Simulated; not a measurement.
The system is SrNi2Ge2.

```
Sr Ge Ni
1.0
    -2.07761    2.07761    5.16421
     2.07761   -2.07761    5.16421
     2.07761    2.07761   -5.16421
Sr Ge Ni
1 2 2
Cartesian
  0.0000 0.0000 0.0000
  0.0000 0.0000 3.6872
  0.0000 0.0000 6.6412
  0.0000 2.0776 2.5821
  2.0776 0.0000 2.5821
```

The cell comes from a database or a generator and needn't be the stable form of this composition.

* Program: an electronic-structure code
* Task: single point
* Functional: PBE
* Potentials or basis: built-in PAW
* Cutoff: 420 eV (not typed: the program's choice for these potentials)
* k mesh: 9 × 9 × 9
* Occupations: fermi-dirac, width 0.05 eV
* Spin: collinear spin, ferromagnetic start
* Starting moments: [0.0, 0.0, 0.0, 1.0, 1.0] μB

On this cell: pressure 2.7 GPa; largest force 0.294 eV/Å; net moment 0.00 μB per cell; band gap on the k mesh none (metal or under the smearing width).

The same run follows on a disturbed copy (atoms moved at random, drawn with an rms of 0.05 Å):

```
CELL_PARAMETERS angstrom
-2.07761 2.07761 5.16421
2.07761 -2.07761 5.16421
2.07761 2.07761 -5.16421
ATOMIC_POSITIONS crystal
Sr 0.99790 0.98643 0.98227
Ge 0.34754 0.35460 0.99112
Ge 0.65049 0.66229 0.01910
Ni 0.74864 0.25565 0.49580
Ni 0.24666 0.74511 0.49507
```

What does the disturbed cell give?

The energy (extrapolated to zero smearing) moves by +12.2 meV/atom; pressure 3.6 GPa; largest force 0.858 eV/Å; net moment 0.00 μB per cell; band gap on the k mesh none (metal or under the smearing width).

Forces in eV/Å, atoms in the order of the input:
```
Sr   0.339  0.012 -0.006
Ge  -0.114  0.147  0.487
Ge  -0.655 -0.262 -0.489
Ni   0.408 -0.092 -0.177
Ni   0.022  0.196  0.185
```

Stress tensor (GPa, compression positive):
```
 3.33 -0.04  0.45
-0.04  4.58  0.33
 0.45  0.33  2.84
```

Caveats: the starting moments weren't kept.

Time and hardware: of two timed runs behind this (PBE single point; inputs of 5 atoms), the shorter took 23 s of wall time and the longer 5.1 min, on 2 threads of AMD EPYC 7B13 (Zen 3). Launch command: `dft run input.yaml --threads 2 --pin off --max-ram 5120MiB --backend cpu --events-out ev --progress --plain --runs-dir out`. The hosts were shared, so the times are rough. The program was a development build.
